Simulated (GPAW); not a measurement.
This GPAW 26.7.0 run on AlAs needs a look.

File run.py:

```python
import json
import numpy as np
from ase.dft.bandgap import bandgap
from ase.io import read, write
from gpaw import GPAW, PW
from gpaw.response.g0w0 import G0W0

atoms = read('POSCAR')

calc = GPAW(mode=PW(450),
            xc='LDA',
            kpts={'size': (4, 4, 4), 'gamma': True},
            occupations={'name': 'fermi-dirac', 'width': 0.001},
            nbands=11,
            convergence={'density': 1e-06},
            maxiter=50,
            txt='gpaw.txt')
atoms.calc = calc
energy = atoms.get_potential_energy()
calc.write('gs.gpw')
write('result.traj', atoms)
print(f'Energy: {energy:.6f} eV')
print('Fermi level:', round(calc.get_fermi_level(), 4), 'eV')
print(f'Gap: {bandgap(calc)[0]:.4f} eV, direct: {bandgap(calc, direct=True)[0]:.4f} eV')

calc.diagonalize_full_hamiltonian(nbands=12)
calc.write('full.gpw', mode='all')

ibz = calc.get_ibz_k_points()
gap, vbm, cbm = bandgap(calc, output=None)
gap, direct, _ = bandgap(calc, direct=True, output=None)
gamma = int(np.abs(ibz).sum(1).argmin())
kpts = sorted({gamma, vbm[1], cbm[1], direct[1]})
gw = G0W0(calc='full.gpw',
          filename='gw',
          ecut=250,
          ecut_extrapolation=False,
          relbands=(-2, 2),
          kpts=kpts,
          integrate_gamma='WS',
          nbands=8,
          ppa=True)
gw.calculate()
results = {mode: {key: np.asarray(r[key]).tolist() for key in ['f', 'eps', 'vxc', 'exx', 'sigma', 'Z', 'qp', 'sigma_eskn']}
           for mode, r in gw.all_results.items()}
json.dump({'kpts': ibz[kpts].tolist(), 'results': results}, open('gw.json', 'w'))
for mode, r in results.items():
    f, qp = np.array(r['f']), np.array(r['qp'])
    print(mode, 'quasiparticle energies (eV):')
    print(qp.round(3))
    print(mode, 'gap:', round(qp[f < 0.5].min() - qp[f > 0.5].max(), 4), 'eV')
```

Contents of POSCAR:

```
AlAs
1.0
    0.0000000000      2.8304000000      2.8304000000
    2.8304000000      0.0000000000      2.8304000000
    2.8304000000      2.8304000000      0.0000000000
As Al
1 1
Direct
    0.7500000000      0.7500000000      0.7500000000
    0.0000000000      0.0000000000      0.0000000000
```

Potentials or basis: the program's PAW data sets (release 1.2.1) made for this functional, pw.

Command:

```sh
$ OMP_NUM_THREADS=1 python run.py
```

gpaw.txt:

```text
__  _  _
 | _ |_)|_||  |
 |__||  | ||/\| - 26.7.0

Input parameters:
  mode=PW(ecut=450.00000000000006),
  convergence={'density': 1e-06},
  kpts=MonkhorstPack(size=(4, 4, 4), gamma=True),
  maxiter=50,
  nbands=11,
  occupations=Occupations(name='fermi-dirac', width=0.001),
  xc=XC(name='LDA')

Diagonalizing LCAO Hamiltonian
Converting LCAO to pw mode

                    As

       Al

Atoms  # Å, Bohr magnetons
|   | symbol |        x |        y |        z |    initial magnetic moments |
|---|--------|----------|----------|----------|-----------------------------|
| 0 |     As | 4.245600 | 4.245600 | 4.245600 | ( 0.0000,  0.0000,  0.0000) |
| 1 |     Al | 0.000000 | 0.000000 | 0.000000 | ( 0.0000,  0.0000,  0.0000) |

Unit cell  # Å
| periodic |        x |        y |        z |  lengths |    angles |
|----------|----------|----------|----------|----------|-----------|
|      yes | 0.000000 | 2.830400 | 2.830400 | 4.002790 | 60.000000 |
|      yes | 2.830400 | 0.000000 | 2.830400 | 4.002790 | 60.000000 |
[... 142 lines left out ...]

xc functional:
  name: None

convergence criteria:
- Maximum integral of absolute [dens]ity change: 1e-06 electrons / valence electron
- Maximum [total energy] change in last 3 cyles: 0.0005 eV / valence electron
- Maximum integral of absolute [eigenst]ate change: 4e-08 eV^2 / valence electron
maximum number of iterations: 50

SCF iterations
|iter     | |      energy | eigst |  dens |
|---------|-|-------------|-------|-------|
|iter:   1| |  -10.617168 | -0.41 |       |
|iter:   2| |  -10.578194 | -2.68 | -0.80 |
|iter:   3| |  -10.383762 | -2.05 | -0.83 |
|iter:   4| |  -10.380567 | -3.64 | -1.47 |
|iter:   5| |  -10.380338c| -4.71 | -2.04 |
|iter:   6| |  -10.380328c| -6.07 | -2.82 |
|iter:   7| |  -10.380328c| -7.67c| -3.77 |
|iter:   8| |  -10.380328c| -7.75c| -4.18 |
|iter:   9| |  -10.380328c| -9.07c| -5.50 |
|iter:  10| |  -10.380328c| -9.68c| -6.18c|

Converged in 10 steps
Energy contributions relative to reference atoms: (reference = -67998.329131)

Energy contributions:
  Kinetic:          19.820437
  Coulomb:         -17.514230
  Zero:             -0.008249
  External:          0.000000
  Xc:              -12.678286
  Entropy:          -0.000000
  Spinorbit:         0.000000
  ----------------------------
  Free energy:     -10.380328
  Extrapolated:    -10.380328

dipole moment: (-6.450746, -6.450746, -6.450746)  # |e|*Ang

Fermi level: 4.750
[... 21 lines left out ...]
# Writing to gs.gpw (mode='')

Matrix size: 992x992
# Writing to full.gpw (mode='all')
```

On the terminal:

```text
Energy: -10.380328 eV
Fermi level: 4.7504 eV
[... 1 line left out ...]
IBZ(<points: 8, symmetries: 24>)
Occupied bands: 4
[... 1 line left out ...]
  k-points: 2
  Bands: 2-5 (inclusive)
[... 1 line left out ...]
  min: -2.525 eV
  ave: 1.169 eV
  max: 4.830 eV
GW quasiparticle energies (eV):
[[[ 5.018  5.018  8.187 10.408]
  [ 2.388  2.388  6.847  8.03 ]]]
[... 2 lines left out ...]
```

**Question.** How did it end, and where is the flaw?

**Answer.** The run converged. The input holds a flaw that was put in on purpose: far too few empty bands in the response. The program doesn't stop on it, so the numbers can't be trusted though the run ends normally.

Run time: the GPAW run behind this (2 atoms in its input) took 34 s of wall time on one thread of Arm Neoverse V2. The host was shared with other jobs.
